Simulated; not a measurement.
The system is BW2.

```
W B
1.0
    -2.78400    2.78400    2.37200
     2.78400   -2.78400    2.37200
     2.78400    2.78400   -2.37200
W B
4 2
Cartesian
  0.9421 1.8419 2.3720
  1.8419 -0.9421 2.3720
  1.8419 0.9421 0.0000
  0.9421 3.7261 0.0000
  0.0000 0.0000 3.5580
  0.0000 0.0000 1.1860
```

Base run:

```yaml
Program: an electronic-structure code
Functional: RPBE
Potentials_or_basis: built-in PAW
Cutoff: "420 eV (not typed: the program's choice for these potentials)"
k_mesh: 5 × 5 × 5
Occupations: fermi-dirac, width 0.05 eV
Spin: no spin polarisation
```

Its results: band gap on the k mesh none (metal or under the smearing width); pressure 8.8 GPa; largest force 0.164 eV/Å.

Q: The run is repeated on the same cell with these changes: functional from RPBE to r2SCAN; cutoff from 420 eV (not typed: the program's choice for these potentials) to 500 eV (not typed: the program's choice for these potentials). What comes out?

A: Band gap on the k mesh none (metal or under the smearing width); pressure 0.2 GPa; largest force 0.138 eV/Å.

Caveats: spin-orbit coupling is left out, which moves the levels of the heavy elements; the PAW data sets come from PBE, with cores solved anew for the run's functional, which leaves a small shift of forces and pressure.

Wall-clock times with 6 atoms in the input: RPBE band structure, 12 s; r2SCAN band structure, 38 s. They ran on 2 threads of Arm Neoverse N1. Launch command: `dft run input.yaml --threads 2 --pin off --max-ram 5632MiB --backend cpu --events-out ev --progress --plain --runs-dir out`. The times give a sense of scale, and aren't a controlled comparison. The hosts were shared, and the program was a development build.
